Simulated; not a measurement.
Input and command of a calculation (plane waves; scalar-relativistic PAW potentials unless the input names others):

```yaml
crystal:
  lattice:
    - [3.5420091934, 0.0, 0.0]
    - [-1.7710045967, 3.0674699419, 0.0]
    - [0.0, 0.0, 13.759093037]
  atoms:
    - { symbol: Al, position: [0.0, 0.0, 0.0041536456] }
    - { symbol: Al, position: [0.0, 0.0, 0.5041536456] }
    - { symbol: Ag, position: [0.3333333333, 0.6666666667, 0.2716614285] }
    - { symbol: Ag, position: [0.3333333333, 0.6666666667, 0.7716614285] }
    - { symbol: S, position: [0.3333333333, 0.6666666667, 0.0946476746] }
    - { symbol: S, position: [0.3333333333, 0.6666666667, 0.5946476746] }
    - { symbol: S, position: [0.6666666667, 0.3333333333, 0.4020372512] }
    - { symbol: S, position: [0.6666666667, 0.3333333333, 0.9020372512] }
basis:
  ecutwfc: 420
kpoints:
  mp_grid: { grid: [9, 9, 2] }
hamiltonian:
  xc: pbe
scf:
  occupations: { method: fermi_dirac, width: 0.3 }
  n_extra_bands: 0
  max_iter: 60
output:
  forces: true
  eigenvalues: true
  stress: true
```

```bash
dft run input.yaml --threads 2 --pin off --max-ram 5120MiB --backend cpu --events-out ev --progress --plain --runs-dir out
```

Question: What will the program do with this input?

Answer: The program refuses it, because of too few bands (scf.n_extra_bands: not typed → 0). Also changed, but not at fault: scf.occupations: {"method": "gaussian", "width": 0.05} → {"method": "fermi_dirac", "width": 0.3}. With the sound run's settings it is accepted.

Abridged log:
```
Error: inconsistent input (scf.n_extra_bands, scf.occupations.method): n_bands = 34 leaves no empty band above the 34 bands per channel that the deck's 68 electrons occupy, and the occupations search for the Fermi level (a smearing at a finite width, or tetrahedra): a level found among occupied bands alone can fill a metal as an insulator; raise scf.n_extra_bands until at least 35 bands are solved (omitted, it auto-derives to 46) (see scf.n_extra_bands in the input reference)
```